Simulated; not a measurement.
# GdBi (Fm-3m): magnetic orders compared

An exercise on one series of results from a longer session: the logs are not shown, and one member is left open.

Method: DFT PBE, scalar-relativistic, plane waves, PAW.

1 further run of the same task is left out (it didn't finish).

### The system as given

Symmetry: Fm-3m, No. 225, cubic system. Conventional cell: a = 6.404 Å, b = 6.404 Å, c = 6.404 Å, α = 90.00°, β = 90.00°, γ = 90.00°. Around Gd (site symmetry m-3m) lie 6 Bi at 3.20 Å. Bi (site symmetry m-3m) is surrounded by 6 Gd at 3.20 Å.

Structure file:

```
CELL_PARAMETERS angstrom
0.00000 3.20204 3.20204
3.20204 0.00000 3.20204
3.20204 3.20204 0.00000
ATOMIC_POSITIONS crystal
Gd 0.00000 0.00000 0.00000
Bi 0.50000 0.50000 0.50000
```

This cell comes from an earlier session at PBE: 32.831 Å³/atom at 0.00 GPa, on a 10×10×10 mesh.

Set-up of the first run:

input.yaml

```yaml
crystal:
  lattice:
    - [0.0, 3.2020416682, -3.2020416682]
    - [0.0, 3.2020416682, 3.2020416682]
    - [6.4040833364, 0.0, 0.0]
  atoms:
    - { symbol: Gd, position: [0.0, 0.0, 0.0], spin: 7.0 }
    - { symbol: Bi, position: [0.0, 1.0, 0.5] }
    - { symbol: Gd, position: [0.5, 0.5, 0.5], spin: 7.0 }
    - { symbol: Bi, position: [0.5, 1.5, 1.0] }
basis:
  ecutwfc: 420
  ecutrho_ratio: 4
kpoints:
  mp_grid: { grid: [6, 6, 4] }
hamiltonian:
  xc: pbe
scf:
  occupations: { method: gaussian, width: 0.05 }
  lower_state_search: "off"
output:
  forces: true
  stress: true
  eigenvalues: true
  populations: true
magnetization:
  spin_polarized: true
```

On the command line:

```sh
$ dft run input.yaml --threads 2 --pin off --max-ram 5120MiB --backend cpu --events-out ev --progress --plain --runs-dir out
```

Steps of the session up to this table: Ferromagnetic, larger cell; Antiferromagnetic, propagation vector (1, 0, 0); Antiferromagnetic, propagation vector (1/2, 1/2, -1/2); No spin polarisation.

One table of the session follows, with a row left open; its other results are not shown here.

| order | above the lowest (meV/atom) | largest moment (μB) | pressure (GPa) |
| --- | --- | --- | --- |
| ferromagnetic | 1.8 | 6.95 | 0.0 |
| antiferromagnetic, propagation vector (1, 0, 0) | ? | ? | ? |
| antiferromagnetic, propagation vector (1/2, 1/2, -1/2) | 0.0 | 6.96 | 0.1 |
| no spin polarisation | 3836.9 | 0.00 | 0.8 |

Estimate the missing values for antiferromagnetic, propagation vector (1, 0, 0).

**Answer.** above the lowest (meV/atom): 3.5; largest moment (μB): 6.94; pressure (GPa): 0.0. In the column «above the lowest (meV/atom)» it lies between ferromagnetic (1.8) and no spin polarisation (3836.9).

The first row is the run of the earlier session that started with parallel moments (-10865.3169 eV/atom).

To keep in mind: Only these orders were tried, at zero temperature; the one found in experiment may not be among them. Warnings in the runs' records: negative dielectric reading.

Wall-clock times, where recorded: PBE single point (6 runs, 2 to 4 atoms), 6.5 to 50 s each; PBE cell relaxation (4 atoms), 1.9 min. They ran on 2 threads of Intel Xeon Platinum 8488C (Sapphire Rapids). This isn't a like-for-like benchmark. The hosts were shared, so the times are rough. The program was a development build.
